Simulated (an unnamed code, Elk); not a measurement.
# Core levels of W

```
W
1.0
     0.00000    2.03000    2.03000
     2.03000    0.00000    2.03000
     2.03000    2.03000    0.00000
W
1
Direct
  0.00000 0.00000 0.00000
```

The cell comes from COD entry 1534935, which wasn't checked; take it as a given geometry.

The calculation used DFT, PBE, all-electron APW+lo, Dirac cores, scalar-relativistic bands (Elk 11.2.3 with local patches).

Settings: a Γ-centred 14×14×14 k mesh, Fermi–Dirac smearing of 0.0816 eV, R·Kmax = 8 on the mean sphere radius, lmax = 10, no spin polarisation; the unnamed code's LAPW agrees with Elk's plain run of this crystal in finding no gap (where the two part, Elk's levels and gaps are left out).

Levels are Kohn–Sham eigenvalues in eV below the Fermi level. Cores are solved by the Dirac equation on point nuclei, without Breit or QED terms; the bands are scalar-relativistic. These are initial-state values: measured binding energies are usually larger (except deep s levels of the heaviest atoms), while splittings and shifts carry over better.

W (sphere radius 2.50 bohr, 71.97 e inside): 1s 69395.8, 2s 11965.2, 2p1/2 11440.5, 2p3/2 10087.6, 3s 2751.6, 3p1/2 2518.2, 3p3/2 2225.6, 3d3/2 1833.29, 3d5/2 1769.67, 4s 563.46, 4p1/2 466.71, 4p3/2 398.91, 4d3/2 240.17, 4d5/2 227.67

Question: What are the spin–orbit splittings of the core shells of W?

Answer: 2p 1352.9 eV, 3p 292.6 eV, 3d 63.6 eV, 4p 67.8 eV, 4d 12.5 eV.

Shifts from these values (positive: deeper below the Fermi level) under changes of the run:

```tsv
change	W 1s (eV)	W 4d5/2 (eV)
functional LDA	?	-0.44
volume scaled by 1.06	+0.19	+0.17
volume scaled by 1.03	+0.10	+0.09
functional revPBE	?	+0.05
volume scaled by 0.9405	-0.21	-0.18
volume scaled by 0.97	-0.10	-0.09
volume scaled by 0.94	-0.21	-0.19
volume scaled by 0.98	-0.07	-0.06
volume scaled by 1.01	+0.03	+0.03
volume scaled by 1.04	+0.13	+0.12
volume scaled by 0.96	-0.14	-0.12
volume scaled by 0.99	-0.03	-0.03
volume scaled by 1.02	+0.07	+0.06
```

Question: What belongs in the row "functional LDA", column "W 1s (eV)"?

Answer: -58.65.

Question: What belongs in the row "functional revPBE", column "W 1s (eV)"?

Answer: +1.79.

Wall times: unnamed code, 25 s, on one thread of Arm Neoverse N1 or Arm Neoverse V2 (where recorded). Time covers all that its run computed. Some hosts were shared with other jobs. The unnamed code was a development build.
